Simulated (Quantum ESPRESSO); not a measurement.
## HfPbO3 and the effect of the Hubbard U on Hf d

```
Pb Hf O
1.0
     4.15548    0.00000    0.00000
     0.00000    4.15548    0.00000
     0.00000    0.00000    4.15548
Pb Hf O
1 1 3
Direct
  0.00000 0.00000 0.00000
  0.50000 0.50000 0.50000
  0.50000 0.50000 0.00000
  0.50000 0.00000 0.50000
  0.00000 0.50000 0.50000
```

The cell comes from a database or a generator and needn't be the stable form of this composition.

Kept alike: task single point; functional PBEsol; k mesh 7 × 7 × 7; occupations fermi-dirac, width 0.05 eV; no spin polarisation. Program: Quantum ESPRESSO, GBRV 1.5 PBEsol, cutoff 612 eV. The mesh is that of the run's cell of 5 atoms. No spin-orbit coupling.

| run | pressure (GPa) |
| --- | --- |
| A | -0.96 |
| B | -2.54 |
| C | 0.75 |
| D | -3.99 |
| E | -5.31 |
| F | -3.28 |
| G | -4.67 |
| H | -1.77 |

Pressure is positive in compression; the values hold the error of the finite cutoff, so their zero can differ a little from the energy's minimum. U acts here on a shell without spin polarisation. How U acts hangs on the program's projectors.

Task: The runs differ in the Hubbard U on Hf d alone: 0; 1; 2; 3; 4; 5; 6; 8 eV. Which run is which?

Result: Run A is 6 eV; run B is 4 eV; run C is 8 eV; run D is 2 eV; run E is 0 eV; run F is 3 eV; run G is 1 eV; run H is 5 eV. The pressure rises from -5.31 to 0.75 GPa between 0 and 8 eV. U localises the shell and weakens its bonds, so the cell pushes outwards.

Wall time of the runs with 5 atoms in the input: PBEsol single point, 28 s; PBEsol+U single point (7 runs), 34 to 42 s each. They ran on 2 MPI ranks of AMD EPYC 7R43 (Zen 3). The times give a sense of scale, and aren't a controlled comparison. The hosts were shared with other jobs, which can slow a run. The version of Quantum ESPRESSO was 7.5.
